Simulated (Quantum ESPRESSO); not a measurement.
## LaN under changes of volume

One of the cells (18.666 Å³/atom); the others are scaled copies at fixed shape and fractional positions:

```
CELL_PARAMETERS angstrom
4.45848 0.00000 0.00000
0.00000 4.45848 0.00000
0.00000 0.00000 3.75611
ATOMIC_POSITIONS crystal
La 0.00000 0.50000 0.73851
La 0.50000 0.00000 0.26149
N 0.00000 0.00000 0.00000
N 0.50000 0.50000 0.00000
```

The cell comes from a database or a generator and needn't be the stable form of this composition.

```yaml
Program: Quantum ESPRESSO 7.5
Functional: PBEsol
Potentials_or_basis: GBRV 1.5 PBEsol
Cutoff: 612 eV
Density_cutoff: 4898 eV
k_mesh: 6 × 6 × 7
Occupations: fermi-dirac, width 0.05 eV
Spin: no spin polarisation
```

| volume (Å³/atom) | energy over the lowest point (meV/atom) | pressure (GPa) | gap on the mesh (eV) | largest force (eV/Å) |
| --- | --- | --- | --- | --- |
| 17.546 | 4.80 | 3.4 | 1.59 | 0.641 |
| 17.919 | 0.00 | 0.7 | 1.59 | 0.363 |
| 18.293 | 1.09 | -1.7 | 1.60 | 0.105 |
| 18.666 | 7.49 | -3.8 | 1.60 | 0.134 |
| 19.039 | 18.67 | -5.8 | 1.57 | 0.355 |
| 19.413 | ? | ? | ? | ? |
| 19.786 | 53.50 | -9.1 | 1.42 | 0.750 |

What does the run at 19.413 Å³/atom give?

Energy over the lowest point 34.14 meV/atom; pressure -7.5 GPa; gap on the mesh 1.49 eV; largest force 0.560 eV/Å.

Worked out: A Birch-Murnaghan fit of order 3 (a polynomial in V^(-2/3)) to the other rows has its minimum at 18.03 Å³/atom with B0 = V·E''(V) = 118 GPa and B' = 4.1 at fixed shape and positions, which overstates the stiffness. It gives 34.17 meV/atom at 19.413 Å³/atom, against the run's 34.14, and -dE/dV = -7.5 GPa, against -7.5. A parabola through the other rows of the gap, of slope -3.39 eV per unit of ln V there, gives 1.50 eV, against the run's 1.49.

Energies are extrapolated to zero smearing.

Caveats: spin-orbit coupling is left out, which moves the levels of the heavy elements; an odd mesh through Γ misses points on the zone boundary, where band edges often lie.

Run times: 7 timed runs behind this (PBEsol single point; inputs of 4 atoms) took 65 to 85 s of wall time each (median 73 s), on 2 MPI ranks of AMD EPYC 7R43 (Zen 3). Launch command: `OMP_NUM_THREADS=1 mpirun -n 2 pw.x -nk 2 -in pw.in > pw.out`. The hosts were shared with other jobs, which can slow a run.
